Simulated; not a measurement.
# HfRu: relaxation and properties

The task here is to estimate one member of a computed series from the others.

Program: an electronic-structure code. Level of theory: DFT PBE, scalar-relativistic, plane waves, PAW. These are calculated values, not measurements.

### The system as given

It takes space group Pm-3m (No. 221, cubic). The conventional cell has a = 3.233 Å, b = 3.233 Å, c = 3.233 Å, α = 90.00°, β = 90.00°, γ = 90.00°. Hf (site symmetry m-3m) is surrounded by 8 Ru at 2.80 Å. Around Ru (site symmetry m-3m) lie 8 Hf at 2.80 Å.

As a file:

```cif
data_structure
_symmetry_space_group_name_H-M 'Pm-3m'
_symmetry_Int_Tables_number 221
_cell_length_a 3.2330
_cell_length_b 3.2330
_cell_length_c 3.2330
_cell_angle_alpha 90.000
_cell_angle_beta 90.000
_cell_angle_gamma 90.000
_cell_volume 33.79
loop_
_atom_site_label
_atom_site_type_symbol
_atom_site_symmetry_multiplicity
_atom_site_Wyckoff_symbol
_atom_site_fract_x
_atom_site_fract_y
_atom_site_fract_z
_atom_site_occupancy
Hf1 Hf 1 a 0.00000 0.00000 0.00000 1
Ru1 Ru 1 b 0.50000 0.50000 0.50000 1
```

The structure comes from the Crystallography Open Database.

Set-up of the first run:

(A quick probe on a coarse mesh, which set the mesh and smearing, is not shown.)

input.yaml

```yaml
crystal:
  lattice:
    - [3.233, 0.0, 0.0]
    - [0.0, 3.233, 0.0]
    - [0.0, 0.0, 3.233]
  atoms:
    - { symbol: Hf, position: [0.0, 0.0, 0.0] }
    - { symbol: Ru, position: [0.5, 0.5, 0.5] }
basis:
  ecutwfc: 420
kpoints:
  mp_grid: { grid: [14, 14, 14] }
hamiltonian:
  xc: pbe
scf:
  occupations: { method: gaussian, width: 0.1 }
output:
  forces: true
  stress: true
  eigenvalues: true
relax:
  adjacent_minimum: "off"
  f_tol: 0.005
  max_steps: 80
  cell: { stress_tol: 0.05 }
```

Run with:

```
> dft run input.yaml --threads 1 --pin off --max-ram 2560MiB --backend cpu --events-out ev --progress --plain --runs-dir out
```

Steps of the session up to this table: Full relaxation; Bands, states and charges; Back to the database's cell; The cell scaled to 0.97 of its volume; The cell scaled to 1.03 of its volume; Volume × 0.94; Volume × 1.06; Point at V/V0 = 0.91; Volume × 1.10; Point at V/V0 = 0.88.

One table of the session follows, with a row left open; its other results are not shown here.

It belongs to the step «Equation of state». 

```
volume (Å³/atom)  energy above the lowest point (meV/atom)  pressure (GPa)
          15.078                                     186.7           32.57
          15.592                                      99.1           22.36
          16.106                                      41.7           13.70
          16.620                                       9.9            6.32
          17.134                                       0.0           -0.01
          17.648                                       8.9           -5.45
          18.162                                         ?               ?
          18.848                                      88.7          -15.28
```

**Question.** Estimate the row for volume (Å³/atom) = 18.162.

Worked estimate for «energy above the lowest point (meV/atom)». A straight line through the neighbours (17.648, 8.9) and (18.848, 88.7) gives 8.9 + (88.7 − 8.9) × (18.162 − 17.648) / (18.848 − 17.648) = 43.1; a parabola fitted to 3 rows on both sides gives 33.0.

The run gave: energy above the lowest point (meV/atom): 34.0; pressure (GPa): -10.11. In «energy above the lowest point (meV/atom)» the line misses by +9.1 and the parabola by -1.0.

Wall time of the runs with 2 atoms in the input, where recorded: PBE single point (10 runs), 1.3 to 25 s each; PBE cell relaxation, 31 s. They ran on one thread of Arm Neoverse V1. The times give a sense of scale, and aren't a controlled comparison. The hosts were shared with other jobs. The program was a development build.
